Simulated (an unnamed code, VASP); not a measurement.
Given: the input of a run of the unnamed code on AlAs.

File input.yaml:

```yaml
crystal:
  lattice:
    - [0.0, 2.8304, 2.8304]
    - [2.8304, 0.0, 2.8304]
    - [2.8304, 2.8304, 0.0]
  atoms:
    - { symbol: As, position: [0.75, 0.75, 0.75] }
    - { symbol: Al, position: [0.0, 0.0, 0.0] }
hamiltonian:
  xc: pbesol
  pseudopotentials: { kind: paw }
kpoints:
  mp_grid: { grid: [8, 8, 8] }
scf:
  occupations: { method: gaussian, width: 0.1 }
output:
  forces: true
  stress: true
  eigenvalues: true
```

Potentials or basis: unnamed-code PAW.

Command:

```console
$ dft run input.yaml --threads 2 --pin off --max-ram 5632MiB --backend cpu --events-out ev --progress --plain --runs-dir out
```

Set up the same calculation for VASP 6.6.1. Potentials there: VASP PAW PBE potentials, release 54 (As, Al).

As run (the cutoff follows the program's own potentials):

File run.py:

```python
from ase.calculators.vasp import Vasp
from ase.dft.bandgap import bandgap
from ase.io import read

atoms = read('AlAs.cif', primitive_cell=True, subtrans_included=False)
calc = Vasp(
    directory='calc',
    xc='pbesol',
    pp='PBE',
    setups='recommended',
    pp_version='54',
    prec='Accurate',
    encut=520,
    ediff=1e-07,
    ismear=0,
    sigma=0.1,
    lreal=False,
    lasph=True,
    nelm=80,
    algo='Normal',
    isif=2,
    lwave=False,
    lcharg=False,
    kpts=[8, 8, 8],
    gamma=True,
    nbands=11,
)
atoms.calc = calc

print('energy (eV):', atoms.get_potential_energy())
print('free energy (eV):', atoms.get_potential_energy(force_consistent=True))
print('forces (eV/A):')
print(atoms.get_forces())
print('stress (eV/A^3, Voigt):', atoms.get_stress())
print('Fermi level (eV):', calc.get_fermi_level())
gap, top, bottom = bandgap(calc)
print('band gap (eV):', gap, 'from (spin, k, band)', top, 'to', bottom)
```

The input AlAs.cif:

```cif
data_AlAs
_cell_length_a 5.66080000
_cell_length_b 5.66080000
_cell_length_c 5.66080000
_cell_angle_alpha 90.00000000
_cell_angle_beta 90.00000000
_cell_angle_gamma 90.00000000
_space_group_name_H-M_alt 'F-43m'
_space_group_name_Hall 'F -4 2 3'
_space_group_IT_number 216
loop_
_space_group_symop_operation_xyz
'x,y,z'
'y,-x,-z'
'-x,-y,z'
'-y,x,-z'
'x,-y,-z'
'y,x,z'
'-x,y,-z'
'-y,-x,z'
'z,x,y'
'-z,y,-x'
'z,-x,-y'
'-z,-y,x'
'-z,x,-y'
'z,y,x'
'-z,-x,y'
'z,-y,-x'
'y,z,x'
'-x,-z,y'
'-y,z,-x'
'x,-z,-y'
'-y,-z,x'
'x,z,y'
'y,-z,-x'
'-x,z,-y'
'x,y+1/2,z+1/2'
'y,-x+1/2,-z+1/2'
'-x,-y+1/2,z+1/2'
'-y,x+1/2,-z+1/2'
'x,-y+1/2,-z+1/2'
'y,x+1/2,z+1/2'
'-x,y+1/2,-z+1/2'
'-y,-x+1/2,z+1/2'
'z,x+1/2,y+1/2'
'-z,y+1/2,-x+1/2'
'z,-x+1/2,-y+1/2'
'-z,-y+1/2,x+1/2'
'-z,x+1/2,-y+1/2'
'z,y+1/2,x+1/2'
'-z,-x+1/2,y+1/2'
'z,-y+1/2,-x+1/2'
'y,z+1/2,x+1/2'
'-x,-z+1/2,y+1/2'
'-y,z+1/2,-x+1/2'
'x,-z+1/2,-y+1/2'
'-y,-z+1/2,x+1/2'
'x,z+1/2,y+1/2'
'y,-z+1/2,-x+1/2'
'-x,z+1/2,-y+1/2'
'x+1/2,y,z+1/2'
'y+1/2,-x,-z+1/2'
'-x+1/2,-y,z+1/2'
'-y+1/2,x,-z+1/2'
'x+1/2,-y,-z+1/2'
'y+1/2,x,z+1/2'
'-x+1/2,y,-z+1/2'
'-y+1/2,-x,z+1/2'
'z+1/2,x,y+1/2'
'-z+1/2,y,-x+1/2'
'z+1/2,-x,-y+1/2'
'-z+1/2,-y,x+1/2'
'-z+1/2,x,-y+1/2'
'z+1/2,y,x+1/2'
'-z+1/2,-x,y+1/2'
'z+1/2,-y,-x+1/2'
'y+1/2,z,x+1/2'
'-x+1/2,-z,y+1/2'
'-y+1/2,z,-x+1/2'
'x+1/2,-z,-y+1/2'
'-y+1/2,-z,x+1/2'
'x+1/2,z,y+1/2'
'y+1/2,-z,-x+1/2'
'-x+1/2,z,-y+1/2'
'x+1/2,y+1/2,z'
'y+1/2,-x+1/2,-z'
'-x+1/2,-y+1/2,z'
'-y+1/2,x+1/2,-z'
'x+1/2,-y+1/2,-z'
'y+1/2,x+1/2,z'
'-x+1/2,y+1/2,-z'
'-y+1/2,-x+1/2,z'
'z+1/2,x+1/2,y'
'-z+1/2,y+1/2,-x'
'z+1/2,-x+1/2,-y'
'-z+1/2,-y+1/2,x'
'-z+1/2,x+1/2,-y'
'z+1/2,y+1/2,x'
'-z+1/2,-x+1/2,y'
'z+1/2,-y+1/2,-x'
'y+1/2,z+1/2,x'
'-x+1/2,-z+1/2,y'
'-y+1/2,z+1/2,-x'
'x+1/2,-z+1/2,-y'
'-y+1/2,-z+1/2,x'
'x+1/2,z+1/2,y'
'y+1/2,-z+1/2,-x'
'-x+1/2,z+1/2,-y'
loop_
_atom_site_label
_atom_site_type_symbol
_atom_site_symmetry_multiplicity
_atom_site_Wyckoff_symbol
_atom_site_fract_x
_atom_site_fract_y
_atom_site_fract_z
_atom_site_occupancy
As1 As 4 c 0.2500000000 0.2500000000 0.2500000000 1
Al1 Al 4 a 0.0000000000 0.0000000000 0.0000000000 1
```

Potentials or basis: VASP PAW PBE potentials, release 54 (As, Al).

The run is started by

```console
$ python run.py
```

Both were run:

|  | VASP | unnamed code | unnamed code less VASP |
| --- | --- | --- | --- |
| gap on the k mesh at the Fermi level (eV) | 1.32 | 1.33 | +0.012 |
| least direct gap on the mesh (eV) | 1.98 | 1.96 | -0.018 |
| pressure (GPa) | 0.8 | 0.5 | -0.28 |

The two sets of potentials don't hold the same shells in valence.

Caveats: the PAW data sets were made with another functional, which shifts forces and pressure a little (VASP); the PAW data sets come from PBE, with cores solved anew for the run's functional, which leaves a small shift of forces and pressure (unnamed code). PBEsol gaps usually lie below the measured ones, often by a third to a half. A k mesh can miss the band edges.

Time and hardware:

|  | unnamed code | VASP |
| --- | --- | --- |
| wall time | 1.5 s | not given |
| run on | 2 threads | 1 core |
| processor | Arm Neoverse N1 | Intel Xeon 6975P-C (Granite Rapids) |
| launch command | `dft run input.yaml --threads 2 --pin off --max-ram 5632MiB --backend cpu --events-out ev --progress --plain --runs-dir out` | `python run.py` |

Each run was timed once on a shared host, so it is rough. A time includes anything else that the run computed. The unnamed code was a development build. These times show the scale of the cost.
